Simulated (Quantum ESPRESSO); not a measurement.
**MoW under changes of volume**

One of the cells (15.831 Å³/atom); the others are scaled copies at fixed shape and fractional positions:

```
CELL_PARAMETERS angstrom
1.57928 -2.23430 0.00000
1.57928 2.23430 0.00000
0.00000 0.00000 4.48659
ATOMIC_POSITIONS crystal
W 0.50000 0.50000 0.50000
Mo 0.00000 0.00000 0.00000
```

The cell comes from a database or a generator and needn't be the stable form of this composition.

```yaml
Program: Quantum ESPRESSO 7.5
Functional: LDA
Potentials_or_basis: GBRV 1.5 LDA
Cutoff: 762 eV
Density_cutoff: 6095 eV
k_mesh: 10 × 10 × 6
Occupations: fermi-dirac, width 0.05 eV
Spin: no spin polarisation
```

```tsv
volume (Å³/atom)	energy over the lowest point (meV/atom)	pressure (GPa)
14.881	9.45	8.3
15.198	0.00	1.3
15.515	?	?
15.831	19.17	-10.7
16.148	45.32	-15.8
16.465	81.03	-20.3
16.781	125.28	-24.4
```

Q: What does the run at 15.515 Å³/atom give?

A: Energy over the lowest point 3.67 meV/atom; pressure -5.0 GPa.

Worked out: A Birch-Murnaghan fit of order 3 (a polynomial in V^(-2/3)) to the other rows has its minimum at 15.26 Å³/atom with B0 = V·E''(V) = 313 GPa and B' = 4.1 at fixed shape and positions, which overstates the stiffness. It gives 3.71 meV/atom at 15.515 Å³/atom, against the run's 3.67, and -dE/dV = -5.0 GPa, against -5.0.

Energies are extrapolated to zero smearing.

Timing: 7 timed runs behind this (LDA single point; inputs of 2 atoms) took 25 to 32 s of wall time each (median 29 s), on 2 MPI ranks of Arm Neoverse V2. Launch command: `OMP_NUM_THREADS=1 mpirun -n 2 pw.x -nk 2 -in pw.in > pw.out`. The hosts were shared, so the times are rough.
